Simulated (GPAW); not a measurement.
# WC (Qusongite): relaxation of cell and atoms with RPBE+D4

The system is WC (Qusongite).

```
CELL_PARAMETERS angstrom
2.90650 0.00000 0.00000
-1.45325 2.51710 0.00000
0.00000 0.00000 2.83660
ATOMIC_POSITIONS crystal
W 0.00000 0.00000 0.00000
C 0.66667 0.33333 0.50000
```

| Property | Result |
| --- | --- |
| Program | GPAW 26.7.0 |
| Task | relaxation of cell and atoms |
| Functional | RPBE |
| Dispersion | D4 |
| Potentials or basis | the program's PAW data sets (release 1.2.1) made for this functional |
| Cutoff | 800 eV |
| Basis | pw |
| k mesh | 10 × 10 × 9 |
| Occupations | fermi-dirac, width 0.05 eV |
| Spin | no spin polarisation |
| Target pressure | 2 GPa |
| Maxiter | 150 |
| Optimizer | BFGS |
| Fmax | 0.02 eV/Å |
| Max steps | 60 |
| Target pressure | 2 GPa |
| Convergence | density=1e-05 forces=0.0001 |

- Relaxed volume: 10.23 Å³/atom
- Relaxed cell: a = 2.891 Å, b = 2.891 Å, c = 2.828 Å, α = 90.00°, β = 90.00°, γ = 120.00°
- Space group after relaxing (to 0.05 Å): P-6m2 (No. 187)
- Energy change on relaxing (the enthalpy is what falls): -0.6 meV/atom
- Ionic steps: 5
- Pressure after relaxing: 2.0 GPa
- Band gap on the k mesh: none (metal or under the smearing width)
- Dispersion energy per atom: -0.948 eV

Step by step:
```tsv
step	energy change (eV)	largest force (eV/Å)	pressure (GPa)	volume (Å³)
1	0.0000	0.0000	-3.55	20.75
2	-0.0018	0.0000	-0.49	20.59
3	-0.0011	0.0000	2.07	20.46
4	-0.0011	0.0000	2.05	20.46
5	-0.0012	0.0000	2.00	20.46
```

Final structure:
```cif
data_structure
_symmetry_space_group_name_H-M 'P 1'
_symmetry_Int_Tables_number 1
_cell_length_a 2.8907
_cell_length_b 2.8907
_cell_length_c 2.8280
_cell_angle_alpha 90.000
_cell_angle_beta 90.000
_cell_angle_gamma 120.000
_cell_volume 20.46
loop_
_atom_site_label
_atom_site_type_symbol
_atom_site_fract_x
_atom_site_fract_y
_atom_site_fract_z
_atom_site_occupancy
W1 W 0.00000 0.00000 0.00000 1
C1 C 0.66667 0.33333 0.50000 1
```

Levels at points of the mesh, in eV from the Fermi level:
```
           k point  band 6  band 7  band 8  band 9  band 10  band 11  band 12  band 13
(0.00, 0.00, 0.00)   -4.38   -3.37   -3.37    0.07     3.30     3.30     5.71     5.71
(0.50, 0.00, 0.00)   -7.10   -3.69   -3.63   -0.46     2.38     4.63     5.01     6.96
(0.50, 0.50, 0.00)   -7.10   -3.69   -3.63   -0.46     2.38     4.63     5.01     6.96
```

Wall time 2.3 min on 1 thread of Arm Neoverse V2, with other jobs on the host, peak memory 0.35 GiB.

Caveat: the real-space grid changes only in steps as the cell moves; pairwise dispersion overbinds metals, which lowers pressure and volume. The run has no spin-orbit coupling, so splittings on W are missing.
